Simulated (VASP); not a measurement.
# Find the fault: SrO, surface energy

SrO, slab, 6 atoms in the cell. PBE; PAW potentials Sr_sv, O (PBE set).

The run ends normally, but its results are wrong: surface energy, atoms not relaxed 7.534 in place of 0.530 J/m²; face levels off by up to 7.616 eV.

The input:

INCAR.step1:
```
PREC     = Accurate       # precision mode
ENCUT    = 525            # plane-wave cutoff, eV
EDIFF    = 1E-6           # SCF threshold, eV
ISMEAR   = 0              # smearing method
SIGMA    = 0.05           # smearing width, eV
LREAL    = False          # projectors in reciprocal space
LASPH    = True           # aspherical terms in the spheres
ALGO     = Normal         # electronic algorithm
NELM     = 120            # most SCF steps
LWAVE    = False          # write WAVECAR
LCHARG   = False          # write CHGCAR
GGA      = PE             # functional
KPAR     = 8             
```

INCAR.step2, as INCAR.step1 but for:
```
+ LVHAR = True
+ LVACPOTAV = True
+ LDIPOL = True
+ IDIPOL = 3
+ DIPOL = 0.5 0.5 0.5
```

KPOINTS.step1:
```
Automatic mesh
0
Gamma
  5 5 21
  0 0 0
```

KPOINTS.step2:
```
Automatic mesh
0
Gamma
  5 5 1
  0 0 0
```

POSCAR.step1:
```
SrO
1.0
    3.6797128430      0.0000000000      0.0000000000
    0.0000000000      3.6797128430      0.0000000000
    1.8398564215      1.8398564215      2.6019499041
Sr O
1 1
Direct
    0.5000000000      0.5000000000      0.0000000000
    0.0000000000      0.0000000000      0.0000000000
```

POSCAR.step2:
```
SrO
1.0
    3.6797128430      0.0000000000      0.0000000000
    0.0000000000      3.6797128430      0.0000000000
    0.0000000000      0.0000000000      7.2038998097
Sr O
3 3
Direct
    0.7500000000      0.7500000000      0.1388137018
    0.2500000000      0.2500000000      0.5000000000
    0.7500000000      0.7500000000      0.8611862982
    0.2500000000      0.2500000000      0.1388137018
    0.7500000000      0.7500000000      0.5000000000
    0.2500000000      0.2500000000      0.8611862982
```

Commands (each step's output is kept before the next begins):
```
cat potpaw_PBE.64/Sr_sv/POTCAR potpaw_PBE.64/O/POTCAR > POTCAR
cp INCAR.step1 INCAR
cp KPOINTS.step1 KPOINTS
cp POSCAR.step1 POSCAR
mpirun -np 8 vasp_std > vasp.out
rm WAVECAR CHG
cp INCAR.step2 INCAR
cp KPOINTS.step2 KPOINTS
cp POSCAR.step2 POSCAR
mpirun -np 8 vasp_std > vasp.out
```

## Answer

Cause: vacuum far too thin.

Vacuum (Å): 2 becomes 12.

Changes that mend it:
```
(POSCAR.step2)
-    0.0000000000      0.0000000000      7.2038998097
+    0.0000000000      0.0000000000     17.2038998097
-    0.7500000000      0.7500000000      0.1388137018
+    0.7500000000      0.7500000000      0.3487581343
-    0.7500000000      0.7500000000      0.8611862982
-    0.2500000000      0.2500000000      0.1388137018
+    0.7500000000      0.7500000000      0.6512418657
+    0.2500000000      0.2500000000      0.3487581343
-    0.2500000000      0.2500000000      0.8611862982
+    0.2500000000      0.2500000000      0.6512418657
```

The working inputs serve as the yardstick here. Their own meshes and cutoffs needn't be converged.

Time and hardware: 3 timed runs behind this took 38 s to 21 min of wall time each, on 8 MPI ranks of AMD EPYC 7R43 (Zen 3). Of these: PBE relaxation, 21 min. The hosts were shared with other jobs, which can slow a run.
